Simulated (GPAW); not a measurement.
# IrPt3 (Pm-3m) in GPAW: notebook

One crystal, IrPt3, is run at these levels: PBEsol; tasks: band structure.

All numbers are computed with GPAW 26.7.0; they aren't measurements. Logs are shortened: lines on timing, memory, paths and dates and some standing lists are left out, and cuts for length are marked. The log counts tension as positive stress, the text compression.

## Step 1: Starting point

The structure is cubic, space group Pm-3m (No. 221). The conventional cell has a = 3.951 Å, b = 3.951 Å, c = 3.951 Å, α = 90.00°, β = 90.00°, γ = 90.00°. Pt (site symmetry 4/mmm) has 8 Pt at 2.79 Å and 4 Ir at 2.79 Å as nearest neighbours. Ir (site symmetry m-3m) has 12 Pt at 2.79 Å as nearest neighbours.

The cell comes from a database or a generator and needn't be the stable form of this composition.

## Step 2: Band structure, PBEsol

File run.py:

```python
from ase import Atoms
from ase.dft.bandgap import bandgap
from ase.io import write
from ase.units import GPa
from gpaw import GPAW, PW, setup_paths

setup_paths.insert(0, '.')

atoms = Atoms(['Pt', 'Pt', 'Pt', 'Ir'],
              cell=[[3.951253, 0.0, 0.0],
                    [0.0, 3.951253, 0.0],
                    [0.0, 0.0, 3.951253]],
              scaled_positions=[[0.5, 0.5, 0.0],
                                [0.5, 0.0, 0.5],
                                [0.0, 0.5, 0.5],
                                [0.0, 0.0, 0.0]],
              pbc=True)

calc = GPAW(mode=PW(600),
            xc='PBEsol',
            kpts={'size': (7, 7, 7), 'gamma': True},
            occupations={'name': 'fermi-dirac', 'width': 0.05},
            nbands=54,
            convergence={'density': 1e-05, 'energy': 1e-05},
            maxiter=150,
            txt='gpaw.txt')
atoms.calc = calc
energy = atoms.get_potential_energy()
forces = atoms.get_forces()
stress = atoms.get_stress()
calc.write('gs.gpw')
write('result.traj', atoms)
print(f'Energy: {energy:.6f} eV')
print('Forces (eV/A):')
print(forces.round(4))
print('Stress (GPa):', (stress / GPa).round(3))
print('Fermi level:', round(calc.get_fermi_level(), 4), 'eV')
print(f'Gap: {bandgap(calc)[0]:.4f} eV, direct: {bandgap(calc, direct=True)[0]:.4f} eV')

path = atoms.cell.bandpath('GXMGRX,MR', npoints=100, eps=1e-4)
bs_calc = calc.fixed_density(kpts=path, symmetry='off', nbands=74,
                             convergence={'bands': 'CBM+6.0', 'eigenstates': 1e-6}, txt='bands.txt')
bs = bs_calc.band_structure()
bs.write('bs.json')
print(f'Gap on the path: {bandgap(bs_calc)[0]:.4f} eV')
```

Potentials or basis: PAW data sets generated in the run's folder for this functional, pw.

The run is started by

```sh
gpaw-setup -f PBEsol Ir Pt
OMP_NUM_THREADS=1 python run.py
```

gpaw.txt:

```text
__  _  _
 | _ |_)|_||  |
 |__||  | ||/\| - 26.7.0

Input parameters:
  mode=PW(ecut=600.0),
  convergence={'density': 1e-05, 'energy': 1e-05},
  kpts=MonkhorstPack(size=(7, 7, 7), gamma=True),
  maxiter=150,
  nbands=54,
  occupations=Occupations(name='fermi-dirac', width=0.05),
  xc=XC(name='PBEsol')

Diagonalizing LCAO Hamiltonian
Converting LCAO to pw mode
   .---------.
  /|         |
 * |         |
 |Pt         |
 | |         |
 | .--Pt-----.
 |/    Pt   /
 Ir--------*

Atoms  # Å, Bohr magnetons
|   | symbol |        x |        y |        z |    initial magnetic moments |
|---|--------|----------|----------|----------|-----------------------------|
| 0 |     Pt | 1.975626 | 1.975626 | 0.000000 | ( 0.0000,  0.0000,  0.0000) |
| 1 |     Pt | 1.975626 | 0.000000 | 1.975626 | ( 0.0000,  0.0000,  0.0000) |
| 2 |     Pt | 0.000000 | 1.975626 | 1.975626 | ( 0.0000,  0.0000,  0.0000) |
| 3 |     Ir | 0.000000 | 0.000000 | 0.000000 | ( 0.0000,  0.0000,  0.0000) |

Unit cell  # Å
| periodic |        x |        y |        z |  lengths |    angles |
|----------|----------|----------|----------|----------|-----------|
|      yes | 3.951253 | 0.000000 | 0.000000 | 3.951253 | 90.000000 |
|      yes | 0.000000 | 3.951253 | 0.000000 | 3.951253 | 90.000000 |
|      yes | 0.000000 | 0.000000 | 3.951253 | 3.951253 | 90.000000 |

Number of symmetries: 48
Symmetry operations  # r_c * U_cc + t_c -> r_c
|    | kind |            matrix            |
|----|------|------------------------------|
|  0 |  E   |  1, 0, 0,  0, 1, 0,  0, 0, 1 |
|  1 |  σ   |  1, 0, 0,  0, 1, 0,  0, 0,-1 |
|  2 |  σ   |  1, 0, 0,  0, 0, 1,  0, 1, 0 |
|  3 |  C4  |  1, 0, 0,  0, 0, 1,  0,-1, 0 |
|  4 |  C4  |  1, 0, 0,  0, 0,-1,  0, 1, 0 |
|  5 |  σ   |  1, 0, 0,  0, 0,-1,  0,-1, 0 |
|  6 |  σ   |  1, 0, 0,  0,-1, 0,  0, 0, 1 |
|  7 |  C2  |  1, 0, 0,  0,-1, 0,  0, 0,-1 |
|  8 |  σ   |  0, 1, 0,  1, 0, 0,  0, 0, 1 |
|  9 |  C2  |  0, 1, 0,  1, 0, 0,  0, 0,-1 |
| 10 |  C3  |  0, 1, 0,  0, 0, 1,  1, 0, 0 |
| 11 |  S6  |  0, 1, 0,  0, 0, 1, -1, 0, 0 |
| 12 |  S6  |  0, 1, 0,  0, 0,-1,  1, 0, 0 |
| 13 |  C3  |  0, 1, 0,  0, 0,-1, -1, 0, 0 |
| 14 |  C4  |  0, 1, 0, -1, 0, 0,  0, 0, 1 |
| 15 |  S4  |  0, 1, 0, -1, 0, 0,  0, 0,-1 |
| 16 |  C3  |  0, 0, 1,  1, 0, 0,  0, 1, 0 |
| 17 |  S6  |  0, 0, 1,  1, 0, 0,  0,-1, 0 |
| 18 |  σ   |  0, 0, 1,  0, 1, 0,  1, 0, 0 |
| 19 |  C4  |  0, 0, 1,  0, 1, 0, -1, 0, 0 |
| 20 |  C2  |  0, 0, 1,  0,-1, 0,  1, 0, 0 |
| 21 |  S4  |  0, 0, 1,  0,-1, 0, -1, 0, 0 |
| 22 |  S6  |  0, 0, 1, -1, 0, 0,  0, 1, 0 |
| 23 |  C3  |  0, 0, 1, -1, 0, 0,  0,-1, 0 |
| 24 |  S6  |  0, 0,-1,  1, 0, 0,  0, 1, 0 |
| 25 |  C3  |  0, 0,-1,  1, 0, 0,  0,-1, 0 |
| 26 |  C4  |  0, 0,-1,  0, 1, 0,  1, 0, 0 |
| 27 |  σ   |  0, 0,-1,  0, 1, 0, -1, 0, 0 |
| 28 |  S4  |  0, 0,-1,  0,-1, 0,  1, 0, 0 |
| 29 |  C2  |  0, 0,-1,  0,-1, 0, -1, 0, 0 |
| 30 |  C3  |  0, 0,-1, -1, 0, 0,  0, 1, 0 |
| 31 |  S6  |  0, 0,-1, -1, 0, 0,  0,-1, 0 |
| 32 |  C4  |  0,-1, 0,  1, 0, 0,  0, 0, 1 |
| 33 |  S4  |  0,-1, 0,  1, 0, 0,  0, 0,-1 |
| 34 |  S6  |  0,-1, 0,  0, 0, 1,  1, 0, 0 |
| 35 |  C3  |  0,-1, 0,  0, 0, 1, -1, 0, 0 |
| 36 |  C3  |  0,-1, 0,  0, 0,-1,  1, 0, 0 |
| 37 |  S6  |  0,-1, 0,  0, 0,-1, -1, 0, 0 |
| 38 |  σ   |  0,-1, 0, -1, 0, 0,  0, 0, 1 |
| 39 |  C2  |  0,-1, 0, -1, 0, 0,  0, 0,-1 |
| 40 |  σ   | -1, 0, 0,  0, 1, 0,  0, 0, 1 |
| 41 |  C2  | -1, 0, 0,  0, 1, 0,  0, 0,-1 |
| 42 |  C2  | -1, 0, 0,  0, 0, 1,  0, 1, 0 |
| 43 |  S4  | -1, 0, 0,  0, 0, 1,  0,-1, 0 |
| 44 |  S4  | -1, 0, 0,  0, 0,-1,  0, 1, 0 |
| 45 |  C2  | -1, 0, 0,  0, 0,-1,  0,-1, 0 |
| 46 |  C2  | -1, 0, 0,  0,-1, 0,  0, 0, 1 |
| 47 |  i   | -1, 0, 0,  0,-1, 0,  0, 0,-1 |

BZ-sampling:
  Number of BZ points: 343
  Number of IBZ points: 20

  Monkhorst-Pack size: [7, 7, 7]
  Monkhorst-Pack shift: [0, 0, 0]

K-points  # in reciprocal-cell coordinates
|     |                                coordinates |     weight |
|-----|--------------------------------------------|------------|
|   0 | (  0.00000000,   0.00000000,   0.00000000) | 0.00291545 |
|   1 | (  0.14285714,   0.00000000,   0.00000000) | 0.01749271 |
|   2 | (  0.14285714,   0.14285714,   0.00000000) | 0.03498542 |
|   3 | (  0.14285714,   0.14285714,   0.14285714) | 0.02332362 |
|   4 | (  0.28571429,   0.00000000,   0.00000000) | 0.01749271 |
|   5 | (  0.28571429,   0.14285714,   0.00000000) | 0.06997085 |
|   6 | (  0.28571429,   0.14285714,   0.14285714) | 0.06997085 |
|   7 | (  0.28571429,   0.28571429,   0.00000000) | 0.03498542 |
|   8 | (  0.28571429,   0.28571429,   0.14285714) | 0.06997085 |
|   9 | (  0.28571429,   0.28571429,   0.28571429) | 0.02332362 |
| ... |                                            |            |
|  19 | (  0.42857143,   0.42857143,   0.42857143) | 0.02332362 |

Plane wave coefficients: 2103
Cutoff: 600.0 eV

Spin-components: 1 (collinear spins)
Bands:           54
Projectors:      24
Spin-degeneracy: 2
Datatype:        complex128

Parallelization:
  kpt:    1
  domain: 1
  band:   1

Density:
  Valence electrons: 63.0
  Components: 1
  Grid points: [24 24 24]
  Charge: 0.0  # |e|

Potential:
  Grid points: [24 24 24]

species:
  Pt:
    name:    Platinum
    Z:       78.0
    valence: 16
    core:    62
    charge:  0.0  # [|e|]
    compensation charges:
      type: gauss
      rc: 0.41  # [Å]
      lmax: 2
    cutoffs:
      filter: 2.26  # [Å]
      core: 2.26  # [Å]
    projectors
    | kind |    occ | energy [eV] | rcut [Å] |
    |------|--------|-------------|----------|
    |   6s |  1.000 |      -5.666 |    1.307 |
    |   5p |  6.000 |     -56.073 |    1.371 |
    |   6p |  0.000 |      -0.783 |    1.371 |
    |   5d |  9.000 |      -6.179 |    1.307 |
    |    s |        |      21.545 |    1.307 |
    |    d |        |      21.032 |    1.307 |

    Using partial waves for Pt as LCAO basis

  Ir:
    name:    Iridium
    Z:       77.0
    valence: 15
    core:    62
    charge:  0.0  # [|e|]
    compensation charges:
      type: gauss
      rc: 0.40  # [Å]
      lmax: 2
    cutoffs:
      filter: 2.40  # [Å]
      core: 2.36  # [Å]
    projectors
    | kind |    occ | energy [eV] | rcut [Å] |
    |------|--------|-------------|----------|
    |   6s |  2.000 |      -6.350 |    1.296 |
    |   5p |  6.000 |     -54.763 |    1.328 |
    |   6p |  0.000 |      -1.184 |    1.328 |
    |   5d |  7.000 |      -7.197 |    1.286 |
    |    s |        |      20.861 |    1.296 |
    |    d |        |      20.014 |    1.286 |

    Using partial waves for Ir as LCAO basis

Reference energy: -1985054.654825  # eV

eigensolver:
  PPCG
  Converge bands: occupied
  niter=2

density mixing:
  MSR1-Mixer
  Pratt-step length: 0.05
  Maximum mixing coefficient: 0.75
  Old densities: 10
  SVD Regularization: 0.005
  Good broyden scale: 1.0
  Trust region scale: 1.0
  Backstep threshold: 4.0
  History deletion threshold: 6.0
  Fourier metric: weight=20.0, sigma=0.015

occupation numbers:
  Fermi-Dirac:
    width: 0.0500  # eV

poisson solver:
  ecut: 4800.0  # eV

xc functional:
  name: PBEsol with 2 nearest neighbor stencil

convergence criteria:
- Maximum integral of absolute [dens]ity change: 1e-05 electrons / valence electron
- Maximum [total energy] change in last 3 cyles: 1e-05 eV / valence electron
- Maximum integral of absolute [eigenst]ate change: 4e-08 eV^2 / valence electron
maximum number of iterations: 150

SCF iterations
|iter     | |      energy | eigst |  dens |
|---------|-|-------------|-------|-------|
|iter:   1| |  -34.801197 | +0.42 |       |
|iter:   2| |  -33.649673 | -1.71 | -1.08 |
|iter:   3| |  -31.902910 | -1.92 | -1.17 |
|iter:   4| |  -31.827487 | -3.00 | -1.75 |
|iter:   5| |  -31.806482 | -3.38 | -1.98 |
|iter:   6| |  -31.809028 | -3.09 | -2.42 |
|iter:   7| |  -31.807776 | -4.53 | -2.78 |
|iter:   8| |  -31.807758 | -5.38 | -3.40 |
|iter:   9| |  -31.807763c| -6.37 | -4.05 |
|iter:  10| |  -31.807764c| -6.73 | -4.46 |
|iter:  11| |  -31.807764c| -7.66c| -5.44c|

Converged in 11 steps
Energy contributions relative to reference atoms: (reference = -1985054.654825)

Energy contributions:
  Kinetic:         -41.033655
  Coulomb:          32.960055
  Zero:             -1.908603
  External:          0.000000
  Xc:              -21.791673
  Entropy:          -0.067775
  Spinorbit:         0.000000
  ----------------------------
  Free energy:     -31.841652
  Extrapolated:    -31.807764

dipole moment: (-27.837730, -27.837730, -27.837730)  # |e|*Ang

Fermi level: 11.911
Eigenvalues  # (at kpt = [0.000, 0.000, 0.000])
| band index |      eig [eV] | occ [0-2] |
|------------|---------------|-----------|
|          0 |       -41.130 |     2.000 |
|        ... |               |           |
|         17 |         5.495 |     2.000 |
|         18 |         5.495 |     2.000 |
|         19 |         8.273 |     2.000 |
|         20 |         8.273 |     2.000 |
|         21 |         8.273 |     2.000 |
|         22 |        10.369 |     2.000 |
[... 8 lines left out ...]
|         31 |        12.910 |     0.000 |
|         32 |        12.910 |     0.000 |
|        ... |               |           |
|         53 |        34.877 |     0.000 |

No gap
No difference between direct/indirect transitions

Forces  # eV/Ang
|        x |        y |        z |
|----------|----------|----------|
| -0.00000 | -0.00000 |  0.00000 |  # Pt   0
|  0.00000 |  0.00000 | -0.00000 |  # Pt   1
| -0.00000 |  0.00000 |  0.00000 |  # Pt   2
| -0.00000 | -0.00000 | -0.00000 |  # Ir   3

Stress tensor  # eV/Ang^3
|        x |        y |        z |
|----------|----------|----------|
| 0.074223 | 0.000000 | 0.000000 |
| 0.000000 | 0.074223 | 0.000000 |
| 0.000000 | 0.000000 | 0.074223 |

# Writing to gs.gpw (mode='')
```

Run time: 6.2 min. Hardware: 1 thread of Arm Neoverse N1, shared host; peak memory 0.53 GiB.

What came out:

```yaml
Free_energy: -31.8417 eV
Pressure: -11.9 GPa
Band_gap_along_the_path: none (metal or under the smearing width)
```

Levels at the corners of the path, in eV from the Fermi level:
```
point  band 28  band 29  band 30  band 31  band 32  band 33  band 34  band 35
    Γ     0.30     0.38     0.38     1.00     1.00     1.00     1.75     1.75
    X    -1.69    -1.69    -1.47    -1.01    -0.39     0.30     0.99     6.88
    M    -1.88    -1.83    -1.71    -1.27    -1.27     1.68     1.68     2.16
    Γ     0.30     0.38     0.38     1.00     1.00     1.00     1.75     1.75
    R    -0.45    -0.13    -0.13    -0.13     0.38     0.38     0.38     0.43
    X    -1.69    -1.69    -1.47    -1.01    -0.39     0.30     0.99     6.88
    M    -1.88    -1.83    -1.71    -1.27    -1.27     1.68     1.68     2.16
    R    -0.45    -0.13    -0.13    -0.13     0.38     0.38     0.38     0.43
```

Caveat: spin-orbit coupling is left out, which moves the levels of the heavy elements.

## Step 3: Band structure, PBEsol, spin-orbit coupling, no magnetisation

run.py: that of step 2 with these lines changed.

```diff
@@ -1 +1,2 @@
+import numpy as np
 from ase import Atoms
@@ -5,2 +6,3 @@
 from gpaw import GPAW, PW, setup_paths
+from gpaw.spinorbit import soc_eigenstates
 
@@ -45 +47,7 @@
 print(f'Gap on the path: {bandgap(bs_calc)[0]:.4f} eV')
+
+soc = soc_eigenstates(bs_calc, theta=0, phi=0)
+np.savetxt('soc_bands.dat', soc.eigenvalues(), fmt='%.4f')
+mesh = soc_eigenstates('gs.gpw', theta=0, phi=0)
+np.savetxt('soc_mesh.dat', mesh.eigenvalues(), fmt='%.4f')
+print('Fermi level with spin-orbit coupling:', round(mesh.fermi_level, 4), 'eV')
```

Potentials or basis: PAW data sets generated in the run's folder for this functional, pw.

The run is started by

```sh
gpaw-setup -f PBEsol Ir Pt
OMP_NUM_THREADS=1 python run.py
```

gpaw.txt:

```text
__  _  _
 | _ |_)|_||  |
 |__||  | ||/\| - 26.7.0

Input parameters:
  mode=PW(ecut=600.0),
  convergence={'density': 1e-05, 'energy': 1e-05},
  kpts=MonkhorstPack(size=(7, 7, 7), gamma=True),
  maxiter=150,
  nbands=54,
  occupations=Occupations(name='fermi-dirac', width=0.05),
  xc=XC(name='PBEsol')

Diagonalizing LCAO Hamiltonian
Converting LCAO to pw mode
   .---------.
  /|         |
 * |         |
 |Pt         |
 | |         |
 | .--Pt-----.
 |/    Pt   /
 Ir--------*

Atoms  # Å, Bohr magnetons
|   | symbol |        x |        y |        z |    initial magnetic moments |
|---|--------|----------|----------|----------|-----------------------------|
| 0 |     Pt | 1.975626 | 1.975626 | 0.000000 | ( 0.0000,  0.0000,  0.0000) |
| 1 |     Pt | 1.975626 | 0.000000 | 1.975626 | ( 0.0000,  0.0000,  0.0000) |
| 2 |     Pt | 0.000000 | 1.975626 | 1.975626 | ( 0.0000,  0.0000,  0.0000) |
| 3 |     Ir | 0.000000 | 0.000000 | 0.000000 | ( 0.0000,  0.0000,  0.0000) |

Unit cell  # Å
| periodic |        x |        y |        z |  lengths |    angles |
[... 208 lines left out ...]
Energy contributions:
  Kinetic:         -41.033655
  Coulomb:          32.960055
  Zero:             -1.908603
  External:          0.000000
  Xc:              -21.791673
  Entropy:          -0.067775
  Spinorbit:         0.000000
  ----------------------------
  Free energy:     -31.841652
  Extrapolated:    -31.807764

dipole moment: (-27.837730, -27.837730, -27.837730)  # |e|*Ang

Fermi level: 11.911
Eigenvalues  # (at kpt = [0.000, 0.000, 0.000])
| band index |      eig [eV] | occ [0-2] |
|------------|---------------|-----------|
|          0 |       -41.130 |     2.000 |
|        ... |               |           |
|         17 |         5.495 |     2.000 |
|         18 |         5.495 |     2.000 |
|         19 |         8.273 |     2.000 |
|         20 |         8.273 |     2.000 |
|         21 |         8.273 |     2.000 |
|         22 |        10.369 |     2.000 |
[... 8 lines left out ...]
|         31 |        12.910 |     0.000 |
|         32 |        12.910 |     0.000 |
|        ... |               |           |
|         53 |        34.877 |     0.000 |

No gap
No difference between direct/indirect transitions

Forces  # eV/Ang
|        x |        y |        z |
|----------|----------|----------|
| -0.00000 | -0.00000 |  0.00000 |  # Pt   0
|  0.00000 |  0.00000 | -0.00000 |  # Pt   1
| -0.00000 |  0.00000 |  0.00000 |  # Pt   2
| -0.00000 | -0.00000 | -0.00000 |  # Ir   3

Stress tensor  # eV/Ang^3
|        x |        y |        z |
|----------|----------|----------|
| 0.074223 | 0.000000 | 0.000000 |
| 0.000000 | 0.074223 | 0.000000 |
| 0.000000 | 0.000000 | 0.074223 |

# Writing to gs.gpw (mode='')
```

It took 6.4 min on 1 thread of Arm Neoverse N1, shared host; peak memory 0.74 GiB.

Results:

| Property | Result |
| --- | --- |
| Free energy | -31.8417 eV |
| Pressure | -11.9 GPa |
| Band gap along the path | none (metal or under the smearing width) |

Levels at the corners of the path, in eV from the Fermi level:
| point | band 59 | band 60 | band 61 | band 62 | band 63 | band 64 | band 65 | band 66 |
| --- | --- | --- | --- | --- | --- | --- | --- | --- |
| Γ | 0.36 | 0.36 | 1.17 | 1.17 | 1.17 | 1.17 | 1.43 | 1.44 |
| X | -1.37 | -1.37 | -0.89 | -0.89 | -0.31 | -0.31 | 0.25 | 0.25 |
| M | -1.73 | -1.73 | -1.27 | -1.27 | -1.13 | -1.13 | 1.70 | 1.70 |
| Γ | 0.36 | 0.36 | 1.17 | 1.17 | 1.17 | 1.17 | 1.43 | 1.44 |
| R | -0.20 | -0.20 | -0.20 | -0.20 | -0.08 | -0.08 | 0.35 | 0.35 |
| X | -1.37 | -1.37 | -0.89 | -0.89 | -0.31 | -0.31 | 0.25 | 0.25 |
| M | -1.73 | -1.73 | -1.27 | -1.27 | -1.13 | -1.13 | 1.70 | 1.70 |
| R | -0.20 | -0.20 | -0.20 | -0.20 | -0.08 | -0.08 | 0.35 | 0.35 |

Caveat: spin-orbit coupling was added after a scalar SCF, so levels and gaps hold it while energy, forces, pressure and moments don't; this program's spin-orbit splittings come out too wide for heavy elements.
